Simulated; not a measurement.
# SnS2: response to strain

SnS2 is deformed so: equal xx and yy strain of -2 %. What stress and forces result, by LAPW, PAW and all-electron datasets made for the crystal?

Computed with an electronic-structure code (DFT LDA, scalar-relativistic, unless a step's input says otherwise).

## Step 1: Starting point

Symmetry: P-3m1, No. 164, trigonal system. The conventional cell has a = 3.598 Å, b = 3.598 Å, c = 5.494 Å, α = 90.00°, β = 90.00°, γ = 120.00°. Sn (site symmetry -3m) has 6 S at 2.53 Å in its first shell of neighbours. S (site symmetry 3m) is surrounded by 3 Sn at 2.53 Å.

As a file:

```xyz
3
Lattice="3.5983 0.0000 0.0000 -1.7992 3.1162 0.0000 0.0000 0.0000 5.4940" Properties=species:S:1:pos:R:3 pbc="T T T"
Sn    0.0000    0.0000    0.0000
S     1.7992    1.0387    1.4499
S     0.0000    2.0775    4.0441
```

Atoms are numbered in the order of the input: Sn1, S2, S3.

## Step 2: The deformed structure

Space group P-3m1 before, P-3m1 after.

## Step 3: All-electron LAPW

Contents of input.yaml:

```yaml
crystal:
  lattice:
    - [3.5263343351, 0.0, 0.0]
    - [-1.7631671675, 3.0538951164, 0.0]
    - [0.0, 0.0, 5.494]
  atoms:
    - { symbol: Sn, position: [0.0, 0.0, 0.0] }
    - { symbol: S, position: [0.6666666667, 0.3333333333, 0.2639] }
    - { symbol: S, position: [0.3333333333, 0.6666666667, 0.7361] }
kpoints:
  mp_grid: { grid: [8, 8, 5] }
  band_path:
    path:
      - [0.0, 0.0, 0.0]
      - [0.5, 0.0, 0.0]
      - [0.3333333333, 0.3333333333, 0.0]
      - [0.0, 0.0, 0.0]
      - [0.0, 0.0, 0.5]
      - [0.5, 0.0, 0.5]
      - [0.3333333333, 0.3333333333, 0.5]
      - [0.0, 0.0, 0.5]
      - [0.5, 0.0, 0.5]
    npoints: 5
scf:
  occupations: { method: fermi_dirac, width: 0.01 }
hamiltonian:
  xc: lda
  pseudopotentials: { kind: all_electron, lapw: { basis_error: 0.001 } }
output:
  forces: true
  stress: true
  eigenvalues: true
```

On the command line:

```console
$ dft run input.yaml --threads 1 --pin off --max-ram 4096MiB --backend cpu --events-out ev --progress --plain --runs-dir out
```

What it wrote (excerpt; [...] marks lines left out):

```text
LAPW: plane waves up to 8.132 Å⁻¹, error target 1.0e-3 eV per atom; small_component_spin mean_spin; S in spheres of 1.088 Å, 14 of its electrons in bands, Dirac shells []; Sn in spheres of 1.412 Å, 22 of its electrons in bands, Dirac shells []
[...]
Pseudopotentials: kind: all_electron
Pseudopotential: Sn, LAPW, valence charge 22, Koelling and Harmon's equation, gaussian nucleus
Pseudopotential: S, LAPW, valence charge 14, Koelling and Harmon's equation, gaussian nucleus
Functional definition: SPW92
[...]
Crystal: 3 atoms, lattice volume = 59.165 Å³
Basis set: ecut = 251.97766709498254 eV, 537 PW (Γ), exchange–correlation at level 2
Bands: 30, of which v1, the nominal top of the filled ones, is band 25 counted from 1 (24 counted from 0)
Symmetry: 12 space group operations
Space group: P-3m1 (ITA 164), of the structure as read, at distance tolerance 3.9e-5 Å
k-points: 40 of 320
[...]
SCF iter   1: F=—  HF=-189606.993386 eV  |F-HF|=—  |Δ(HF+E_count)|=         —  Δρ=3.91e-2  dr2=1.28e0  ethr=2.55e-3  ⟨swp⟩=2.0  Hψ=8247  notcnv=0
[...]
the basis was enlarged: its passes take 832.8 KiB over the memory plan, 1 of 1 planned eigensolver slots
[...]
SCF iter   8: F=-189606.459485 eV  HF=-189606.459485 eV  |F-HF|=5.62e-9  |Δ(HF+E_count)|=   2.71e-7  Δρ=5.90e-6  dr2=2.70e-8  ethr=8.86e-10  ⟨swp⟩=3.0  Hψ=3343  notcnv=0
[...]
NSCF: frozen V_eff on 41 k-points
SCF converged after 8 iterations
Free energy (F): -189606.459485 eV
[...]
E sigma→0 (E₀):  -189606.459485 eV
Fermi energy:    11.081094 eV
[...]
--- Forces (eV/Å), atoms counted from 1 ---
  atom   1  Sn     0.00000000     0.00000000    -0.00000000
  atom   2  S      0.00000000     0.00000000     0.57767315
  atom   3  S     -0.00000000    -0.00000000    -0.57767315
[...]
--- Stress (GPa, compression-positive) ---
        8.764758      -0.000000       0.000000
       -0.000000       8.764758       0.000000
        0.000000       0.000000       7.162269
  P = ⅓ Tr σ = 8.2306 GPa (82.306 kbar)
--- Band table (eV; the first three rows and the last of 40) ---
[...]
```

It took 22 s on 1 thread of Arm Neoverse V1, shared host; peak memory 0.36 GiB.

Read from it: pressure 8.23 GPa; gap 1.21 eV; largest force 0.578 eV/Å.

## Step 4: PAW with frozen cores

Contents of input.yaml:

```yaml
crystal:
  lattice:
    - [3.5263343351, 0.0, 0.0]
    - [-1.7631671675, 3.0538951164, 0.0]
    - [0.0, 0.0, 5.494]
  atoms:
    - { symbol: Sn, position: [0.0, 0.0, 0.0] }
    - { symbol: S, position: [0.6666666667, 0.3333333333, 0.2639] }
    - { symbol: S, position: [0.3333333333, 0.6666666667, 0.7361] }
kpoints:
  mp_grid: { grid: [8, 8, 5] }
scf:
  occupations: { method: fermi_dirac, width: 0.01 }
hamiltonian:
  xc: lda
  pseudopotentials: { kind: paw }
output:
  forces: true
  stress: true
  eigenvalues: true
  efg: { contact_densities: true }
  write_density: true
  write_potential: true
  elf: true
  volumetric_format: npy
```

On the command line:

```console
$ dft run input.yaml --threads 1 --pin off --max-ram 4096MiB --backend cpu --events-out ev --progress --plain --runs-dir out
```

What it wrote:

```text
Sn: output.efg is read without spin–orbit coupling, which moves field gradients at and beside such atoms by some per cent and up to a factor of two; PAW files take it under magnetization.noncollinear and magnetization.spin_orbit
Engine: dft
Pseudopotentials: kind: paw
Pseudopotential: Sn, paw, valence charge 14, recommended cutoff 420 eV (normal)
Pseudopotential: S, paw, valence charge 6, recommended cutoff 420 eV (normal)
Functional definition: SPW92
  exchange = slater_x
  correlation = pw_c
Crystal: 3 atoms, lattice volume = 59.165 Å³
Basis set: ecut = 420 eV, 1141 PW (Γ)
Bands: 17, of which v1, the nominal top of the filled ones, is band 13 counted from 1 (12 counted from 0)
Symmetry: 12 space group operations
Space group: P-3m1 (ITA 164), of the structure as read, at distance tolerance 3.9e-5 Å
k-points: 40 of 320
Non-local potential: Sn, projectors of the file, l = 0: 2, l = 1: 2, l = 2: 2, l = 3: 2
Non-local potential: S, projectors of the file, l = 0: 2, l = 1: 2, l = 2: 2
PAW form: soft (Blöchl's): semilocal exchange-correlation on the pseudo side does not see the compensation charge
PAW frozen core: Sn, regenerated for the run's functional, and the local potential with it (the file was generated under x = pbe(κ = 0.804, μ = 0.2195149727645171), c = pbe(β = 0.06672455060314922))
PAW frozen core: S, regenerated for the run's functional, and the local potential with it (the file was generated under x = pbe(κ = 0.804, μ = 0.2195149727645171), c = pbe(β = 0.06672455060314922))
PAW one-centre angular grid: Sn, 590 points (default); XC on 64 Gauss nodes
PAW one-centre angular grid: S, 110 points (default); XC on 64 Gauss nodes
Initial density: superposition of atomic densities (neutral atoms: chi_scale 0, normalization atom), corrected by the library's trained network
Initial wavefunctions: pseudopotential atomic-orbital guess
Functional: x = slater, c = lda
SCF iter   1: F=—  HF=-7619.694787 eV  |F-HF|=—  |Δ(HF+E_count)|=         —  Δρ=8.15e-3  dr2=3.85e-2  ethr=1.77e-3  ⟨swp⟩=6.7  Hψ=4100  notcnv=0
preconditioner: auto → Resta (q_TF=auto, 2.379 Å⁻¹)  ε∞=3.3  [insulator: Δε(μ)=1.157 eV  Ē_g=16.350 eV  σ=0.010 eV  W_gap=1.00  n_scr=22 (ndim 8)  ℏωp=24.6 eV  f_vac=0.008  D(μ)=0.00/eV (n_scr^D=0)  ε∞_Penn≈3.3]
SCF iter   2: F=—  HF=-7619.683085 eV  |F-HF|=—  |Δ(HF+E_count)|=   1.17e-2  Δρ=3.75e-3  dr2=5.60e-3  ethr=1.48e-4  ⟨swp⟩=2.5  Hψ=1218  notcnv=0
SCF iter   3: F=—  HF=-7619.681227 eV  |F-HF|=—  |Δ(HF+E_count)|=   1.86e-3  Δρ=6.74e-4  dr2=1.85e-4  ethr=2.16e-5  ⟨swp⟩=2.4  Hψ=1345  notcnv=0
SCF iter   4: F=—  HF=-7619.681190 eV  |F-HF|=—  |Δ(HF+E_count)|=   3.70e-5  Δρ=1.48e-4  dr2=1.06e-5  ethr=7.10e-7  ⟨swp⟩=2.7  Hψ=1239  notcnv=0
SCF iter   5: F=—  HF=-7619.681185 eV  |F-HF|=—  |Δ(HF+E_count)|=   5.17e-6  Δρ=3.46e-5  dr2=7.75e-7  ethr=4.10e-8  ⟨swp⟩=2.6  Hψ=1165  notcnv=0
SCF iter   6: F=-7619.681185 eV  HF=-7619.681185 eV  |F-HF|=2.79e-8  |Δ(HF+E_count)|=   1.23e-7  Δρ=8.06e-6  dr2=6.48e-8  ethr=3.85e-10  ⟨swp⟩=10.0  Hψ=5157  notcnv=0
SCF 1 converged in 6 iterations: F = -7619.681185 eV  dr2 = 6.48e-8
SCF converged after 6 iterations
Free energy (F): -7619.681185 eV
Harris-Foulkes:  -7619.681185 eV  (|F-HF|=2.79e-8)
Internal energy: -7619.681185 eV  (E = F + TS)
E sigma→0 (E₀):  -7619.681185 eV
Fermi energy:    9.144177 eV
--- Per-component energies (eV) ---
  E_band       = -79.211562
  E_kinetic    = 408.041991
  E_local      = -1386.560371  (includes V_loc(G=0)·N_el)
  E_nonlocal   = 33.868417
  E_hartree    = 758.403218
  E_xc         = -572.090535
  E_vxc        = -275.323898  (∫ρ·V_xc dr)
  E_paw        = -5138.964407  (= ΣΔE_a)
  E_vpaw       = -376.047987  (= ΣTr[D̂ρ^β])
  E_aug_tail   = 0.000003  (compensation charges beyond the density's cutoff)
  E_ewald      = -1723.110794
  E_core_change = 0.731293  (= ΣΔE_core)
  E_smearing   = -0.000000  (= −TS)
  E_closure    = -0.000000  (closes the sum)
  Σ components = -7619.681185   (vs F -7619.681185, Δ=0.00e0)
--- Forces (eV/Å), atoms counted from 1 ---
  atom   1  Sn     0.00000000     0.00000000    -0.00000000
  atom   2  S      0.00000000    -0.00000000     0.57978821
  atom   3  S     -0.00000000     0.00000000    -0.57978821
  max |Σ_I F_I| component: 1.85e-17 eV/Å
--- Stress (GPa, compression-positive) ---
        8.770291      -0.000000      -0.000000
       -0.000000       8.770291       0.000000
        0.000000       0.000000       7.169884
  P = ⅓ Tr σ = 8.2368 GPa (82.368 kbar)
--- PAW observables at the nuclei: V_zz in 10²¹ V/m², potentials from the cell's mean, atoms counted from 1 ---
  atom   1  Sn V_zz =    +0.794077   η = 0.0000   by run symmetry: allowed
            electrostatic potential = -8171.672804 V   contact ρ = 1231382.104391 e/Å³
  atom   2  S  V_zz =    -3.592137   η = 0.0000   by run symmetry: allowed
            electrostatic potential = -1636.568363 V   contact ρ = 19608.324428 e/Å³
  atom   3  S  V_zz =    -3.592137   η = 0.0000   by run symmetry: allowed
            electrostatic potential = -1636.568363 V   contact ρ = 19608.324428 e/Å³
--- Band table (eV; the first three rows and the last of 40) ---
  k-point 0: bands = ["-12.7197", "-12.7197", "-12.6495", "-12.6098", "-12.6098", "-6.3837", "-3.7619", "1.8735", "7.5995", "7.5995", "7.8433", "7.8433", "8.5468", "10.5809", "11.8218", "13.8462", "13.8462"]
  k-point 1: bands = ["-12.7197", "-12.7197", "-12.6493", "-12.6099", "-12.6099", "-6.2901", "-4.0120", "2.3882", "7.5155", "7.5155", "7.5512", "7.9646", "7.9646", "11.2421", "11.8990", "13.6695", "13.6695"]
  k-point 2: bands = ["-12.7197", "-12.7197", "-12.6489", "-12.6099", "-12.6099", "-6.0987", "-4.4251", "3.5255", "6.0214", "7.4376", "7.4376", "8.1049", "8.1049", "11.9018", "12.0294", "13.4093", "13.4093"]
  k-point 39: bands = ["-12.7843", "-12.7256", "-12.6334", "-12.5958", "-12.5689", "-3.4708", "-3.1785", "0.6824", "3.2808", "3.7061", "4.5183", "7.6605", "8.0000", "11.3835", "13.4660", "13.7688", "15.3147"]
```

Run time: 4.8 s. Hardware: 1 thread of Arm Neoverse V1, shared host; peak memory 0.38 GiB.

Result: pressure 8.24 GPa; gap on the k mesh 1.21 eV; largest force 0.580 eV/Å; Vzz Sn1 0.79 (η = 0.00), S2 -3.59 (η = 0.00) (10²¹ V/m²).

Density in a lattice plane of the grid's cell (edges 3.53 and 5.49 Å, at 0.000 of the third edge), which holds Sn.

Values in e/Å³, 12 rows by 8 columns:
```
 6.53  2.95  0.59  0.25  0.20  0.25  0.59  2.95
 0.76  0.51  0.32  0.32  0.34  0.32  0.32  0.51
 0.14  0.16  0.23  0.36  0.44  0.36  0.23  0.16
 0.05  0.07  0.14  0.26  0.34  0.26  0.14  0.07
 0.02  0.03  0.07  0.13  0.16  0.13  0.07  0.03
 0.02  0.02  0.04  0.07  0.09  0.07  0.04  0.02
 0.02  0.03  0.07  0.13  0.16  0.13  0.07  0.03
 0.05  0.07  0.14  0.26  0.34  0.26  0.14  0.07
 0.14  0.16  0.23  0.36  0.44  0.36  0.23  0.16
 0.76  0.51  0.32  0.32  0.34  0.32  0.32  0.51
 6.53  2.95  0.59  0.25  0.20  0.25  0.59  2.95
16.78  6.93  0.92  0.22  0.15  0.22  0.92  6.93
```
Columns run along the first of these edges and rows up along the second, over one cell in 8 and 12 even steps from the bottom left corner. Atoms in the plane (fractional): Sn at (0.00, 0.00).

ELF in the same plane.

Values, 12 rows by 8 columns:
```
0.05 0.15 0.26 0.32 0.32 0.32 0.26 0.15
0.26 0.25 0.36 0.60 0.64 0.60 0.36 0.25
0.16 0.21 0.47 0.71 0.75 0.71 0.47 0.21
0.05 0.10 0.38 0.68 0.75 0.68 0.38 0.10
0.01 0.04 0.16 0.36 0.44 0.36 0.16 0.04
0.01 0.01 0.04 0.07 0.08 0.07 0.04 0.01
0.01 0.04 0.16 0.36 0.44 0.36 0.16 0.04
0.05 0.10 0.38 0.68 0.75 0.68 0.38 0.10
0.16 0.21 0.47 0.71 0.75 0.71 0.47 0.21
0.26 0.25 0.36 0.60 0.64 0.60 0.36 0.25
0.05 0.15 0.26 0.32 0.32 0.32 0.26 0.15
0.00 0.04 0.26 0.20 0.13 0.20 0.26 0.04
```
Columns run along the first of these edges and rows up along the second, over one cell in 8 and 12 even steps from the bottom left corner. Atoms in the plane (fractional): Sn at (0.00, 0.00).

Both are smooth fields of the valence electrons: close to the nuclei they are not physical.

Outside the cores ELF peaks at 0.93 beside S, off the lines to its neighbours, 0.9 Å from S; 0.87 on the S–Sn line, 0.8 Å from S.

## Step 5: Datasets made for this crystal

Changes to input.yaml since step 4:

```diff
@@ -15,3 +15,3 @@
   xc: lda
-  pseudopotentials: { kind: paw }
+  pseudopotentials: { kind: all_electron, datasets: crystal }
 output:
@@ -21,5 +21 @@
   efg: { contact_densities: true }
-  write_density: true
-  write_potential: true
-  elf: true
-  volumetric_format: npy
```

On the command line:

```console
$ dft run input.yaml --threads 1 --pin off --max-ram 4096MiB --backend cpu --events-out ev --progress --plain --runs-dir out
```

What it wrote:

```text
hamiltonian.pseudopotentials.datasets: crystal makes datasets for this crystal and solves the spheres of its atoms anew in each pass: cutoff 280.0 eV, the density's 1120.0 eV; for an error of 0.50 meV an atom under PBE, 1.5 meV for the cell; an energy difference from a run of another recipe may be off by several times the error for the cell, under r2SCAN by more, where some 0.1 meV an atom stays at smaller errors; S in spheres of 1.132 Å, 6 of its electrons in bands; Sn in spheres of 1.360 Å, 14 of its electrons in bands, 8 on its site; only band paths and densities of states list, in semicore columns, the levels of the semicore shells that are solved separately: 4s of Sn, 4p of Sn
Sn: output.efg is read without spin–orbit coupling, which moves field gradients at and beside such atoms by some per cent and up to a factor of two; PAW files take it under magnetization.noncollinear and magnetization.spin_orbit
Engine: dft
Pseudopotentials: kind: all_electron
Pseudopotential: Sn, paw, valence charge 22, recommended cutoff 280 eV (normal), Koelling and Harmon's equation, gaussian nucleus
Pseudopotential: S, paw, valence charge 6, recommended cutoff 280 eV (normal), Koelling and Harmon's equation, gaussian nucleus
Functional definition: SPW92
  exchange = slater_x
  correlation = pw_c
Crystal: 3 atoms, lattice volume = 59.165 Å³
Basis set: ecut = 280 eV, 627 PW (Γ)
Bands: 17, of which v1, the nominal top of the filled ones, is band 13 counted from 1 (12 counted from 0)
Symmetry: 12 space group operations
Space group: P-3m1 (ITA 164), of the structure as read, at distance tolerance 3.9e-5 Å
k-points: 40 of 320
Non-local potential: Sn, projectors of the file, l = 0: 1, l = 1: 1, l = 2: 2
Non-local potential: S, projectors of the file, l = 0: 1, l = 1: 1, l = 2: 2
PAW form: soft (Blöchl's): semilocal exchange-correlation on the pseudo side does not see the compensation charge
PAW one-centre angular grid: Sn, 590 points (default); XC on its mesh's 1861 points in the sphere
PAW one-centre angular grid: S, 110 points (default); XC on its mesh's 1925 points in the sphere
Initial density: superposition of atomic densities (neutral atoms: chi_scale 0, normalization atom)
Initial wavefunctions: pseudopotential atomic-orbital guess
Functional: x = slater, c = lda
iter 1 solved again at ethr=5.08e-3 eV; its pass at ethr=1.00e-1 eV (dr2=1.32e0 eV) is discarded
SCF iter   1: F=—  HF=-189606.917348 eV  |F-HF|=—  |Δ(HF+E_count)|=         —  Δρ=4.08e-2  dr2=1.39e0  ethr=5.08e-3  ⟨swp⟩=3.2  Hψ=3614  notcnv=0
preconditioner: auto → Resta (q_TF=auto, 2.379 Å⁻¹)  ε∞=3.4  [insulator: Δε(μ)=1.675 eV  Ē_g=16.009 eV  σ=0.010 eV  W_gap=1.00  n_scr=22 (ndim 8)  ℏωp=24.6 eV  f_vac=0.000  D(μ)=0.00/eV (n_scr^D=0)  ε∞_Penn≈3.4]
SCF iter   2: F=—  HF=-189606.525867 eV  |F-HF|=—  |Δ(HF+E_count)|=   3.91e-1  Δρ=1.81e-2  dr2=2.04e-1  ethr=5.08e-3  ⟨swp⟩=3.0  Hψ=1444  notcnv=0  defer=5
iter 3 solved again at ethr=4.31e-5 eV; its pass at ethr=7.84e-4 eV (dr2=1.12e-2 eV) is discarded
SCF iter   3: F=—  HF=-189606.461985 eV  |F-HF|=—  |Δ(HF+E_count)|=   6.39e-2  Δρ=4.94e-3  dr2=1.12e-2  ethr=4.31e-5  ⟨swp⟩=3.1  Hψ=3457  notcnv=0  defer=11
SCF iter   4: F=—  HF=-189606.459739 eV  |F-HF|=—  |Δ(HF+E_count)|=   2.25e-3  Δρ=1.28e-3  dr2=7.48e-4  ethr=4.30e-5  ⟨swp⟩=3.4  Hψ=1720  notcnv=0  defer=9
SCF iter   5: F=—  HF=-189606.460469 eV  |F-HF|=—  |Δ(HF+E_count)|=   7.31e-4  Δρ=3.50e-4  dr2=7.00e-5  ethr=2.88e-6  ⟨swp⟩=3.4  Hψ=1778  notcnv=0  defer=7
SCF iter   6: F=—  HF=-189606.460468 eV  |F-HF|=—  |Δ(HF+E_count)|=   1.74e-6  Δρ=1.23e-4  dr2=7.40e-6  ethr=2.69e-7  ⟨swp⟩=3.1  Hψ=1443  notcnv=0  defer=2
SCF iter   7: F=—  HF=-189606.460472 eV  |F-HF|=—  |Δ(HF+E_count)|=   4.17e-6  Δρ=2.26e-5  dr2=3.11e-7  ethr=2.85e-8  ⟨swp⟩=3.0  Hψ=1345  notcnv=0  defer=1
SCF iter   8: F=-189606.460472 eV  HF=-189606.460472 eV  |F-HF|=5.12e-9  |Δ(HF+E_count)|=   3.08e-7  Δρ=8.46e-6  dr2=5.87e-8  ethr=1.20e-9  ⟨swp⟩=3.0  Hψ=1594  notcnv=0  defer=1
SCF 1 converged in 8 iterations: F = -189606.460468 eV  dr2 = 5.87e-8
  Residual-converged pass: ⟨swp⟩=3.6  Hψ=1503  notcnv=0  max |occ|·‖R‖ = 6.4e-6 eV (tolerance 6.5e-6 eV)  dr2=5.92e-8  dr2_onsite=1.94e-8  max |Δocc| = 0.0e0
SCF converged after 8 iterations
Free energy (F): -189606.460468 eV
Harris-Foulkes:  -189606.460468 eV  (|F-HF|=5.12e-9)
Internal energy: -189606.460468 eV  (E = F + TS)
E sigma→0 (E₀):  -189606.460468 eV
Past the cutoff: the bands carry plane waves up to 1.75 times it, of which those up to 1.5 times it add -0.000133 eV an atom, each by itself; the spheres take 0.000168 eV an atom off the energy for waves past 1.75 times it
By the cutoff:   a pressure is off by up to 0.006 GPa (1.2 times the spheres' own share and the shells' term, over an atom's volume, and 0.004 GPa: a bound that held against runs at twice the plane waves)
Past the cutoffs: a stress includes 0.0015 GPa for waves and charges beyond them, in addition to the slope of what the spheres take
In the spheres:  the bands' charges fall short by 1.2e-7 e at most (sound up to 1e-3), those of shells solved beside the bands by 1.3e-8 e (sound up to 5e-4)
Fermi energy:    11.081080 eV
--- Per-component energies (eV) ---
  The terms above E_closure are by the made datasets' own strengths, without shells solved beside the bands.
--- Forces (eV/Å), atoms counted from 1 ---
  atom   1  Sn     0.00000000    -0.00000000    -0.00000000
  atom   2  S      0.00000000    -0.00000000     0.57782672
  atom   3  S     -0.00000000     0.00000000    -0.57782672
  max |Σ_I F_I| component: 2.78e-17 eV/Å
--- Stress (GPa, compression-positive) ---
        8.761669      -0.000000       0.000000
       -0.000000       8.761669       0.000000
        0.000000       0.000000       7.160124
  P = ⅓ Tr σ = 8.2278 GPa (82.278 kbar)
  It holds what live shells' own plane waves past their cutoff add
--- PAW observables at the nuclei: V_zz in 10²¹ V/m², potentials from the cell's mean, atoms counted from 1 ---
  atom   1  Sn V_zz =    +0.779058   η = 0.0000   by run symmetry: allowed
            electrostatic potential = -8167.490647 V   contact ρ = 1231264.586729 e/Å³
  atom   2  S  V_zz =    -3.593902   η = 0.0000   by run symmetry: allowed
            electrostatic potential = -1633.261059 V   contact ρ = 19626.093727 e/Å³
  atom   3  S  V_zz =    -3.593902   η = 0.0000   by run symmetry: allowed
            electrostatic potential = -1633.261059 V   contact ρ = 19626.093727 e/Å³
--- Band table (eV; the first three rows and the last of 40) ---
  k-point 0: bands = ["-10.7801", "-10.7801", "-10.7103", "-10.6700", "-10.6700", "-4.4428", "-1.8215", "3.8093", "9.5376", "9.5376", "9.7823", "9.7823", "10.4809", "12.5252", "13.7611"]
  k-point 1: bands = ["-10.7801", "-10.7801", "-10.7100", "-10.6701", "-10.6701", "-4.3490", "-2.0719", "4.3241", "9.4535", "9.4535", "9.4872", "9.9037", "9.9037", "13.1849", "13.8383"]
  k-point 2: bands = ["-10.7801", "-10.7801", "-10.7096", "-10.6701", "-10.6701", "-4.1573", "-2.4855", "5.4609", "7.9590", "9.3758", "9.3758", "10.0441", "10.0441", "13.8445", "13.9694"]
  k-point 39: bands = ["-10.8460", "-10.7875", "-10.6924", "-10.6544", "-10.6295", "-1.5299", "-1.2379", "2.6227", "5.2191", "5.6448", "6.4565", "9.5978", "9.9372", "13.3223", "15.4047"]
```

Run time: 9.4 s. Hardware: 1 thread of Arm Neoverse V1, shared host; peak memory 0.57 GiB.

This run gives: pressure 8.23 GPa; gap on the k mesh 1.22 eV; largest force 0.578 eV/Å; Vzz Sn1 0.78 (η = 0.00), S2 -3.59 (η = 0.00) (10²¹ V/m²).

## Step 6: Side by side

Stress (GPa, compression positive):

| method | xx | yy | zz | yz | xz | xy |
| --- | --- | --- | --- | --- | --- | --- |
| LAPW | 8.76 | 8.76 | 7.16 | 0.00 | 0.00 | 0.00 |
| PAW | 8.77 | 8.77 | 7.17 | 0.00 | 0.00 | 0.00 |
| crystal datasets | 8.76 | 8.76 | 7.16 | 0.00 | 0.00 | 0.00 |

Forces (eV/Å):

| atom | LAPW x | LAPW y | LAPW z | PAW x | PAW y | PAW z | crystal datasets x | crystal datasets y | crystal datasets z |
| --- | --- | --- | --- | --- | --- | --- | --- | --- | --- |
| Sn1 | 0.000 | 0.000 | 0.000 | 0.000 | 0.000 | 0.000 | 0.000 | 0.000 | 0.000 |
| S2 | 0.000 | 0.000 | 0.578 | 0.000 | 0.000 | 0.580 | 0.000 | 0.000 | 0.578 |
| S3 | 0.000 | 0.000 | -0.578 | 0.000 | 0.000 | -0.580 | 0.000 | 0.000 | -0.578 |

| method | pressure (GPa) | gap on the k mesh (eV) | largest force (eV/Å) | Vzz Sn1 (10²¹ V/m²) | Vzz S2 (10²¹ V/m²) | SCF cycles, by the record's count |
| --- | --- | --- | --- | --- | --- | --- |
| LAPW | 8.23 | 1.22 | 0.578 | – | – | 8 |
| PAW | 8.24 | 1.21 | 0.580 | 0.79 | -3.59 | 6 |
| crystal datasets | 8.23 | 1.22 | 0.578 | 0.78 | -3.59 | 8 |

## Step 7: Summary of results

| quantity | value |
| --- | --- |
| pressure | LAPW 8.23, PAW 8.24, crystal datasets 8.23 GPa |
| largest shear or deviatoric stress (LAPW) | 1.07 GPa |

In words: The largest part of the stress beyond the pressure is 1.07 GPa in size, in the zz component; the atoms are carried along and not relaxed. No run of the undeformed cell stands beside it, so pressure and stress hold what the given cell had before the change, as far as its symmetry allows. PAW: stress within 0.01 GPa of LAPW, forces within 3 meV/Å. Crystal datasets: stress within 0.01 GPa of LAPW, forces within 1 meV/Å.
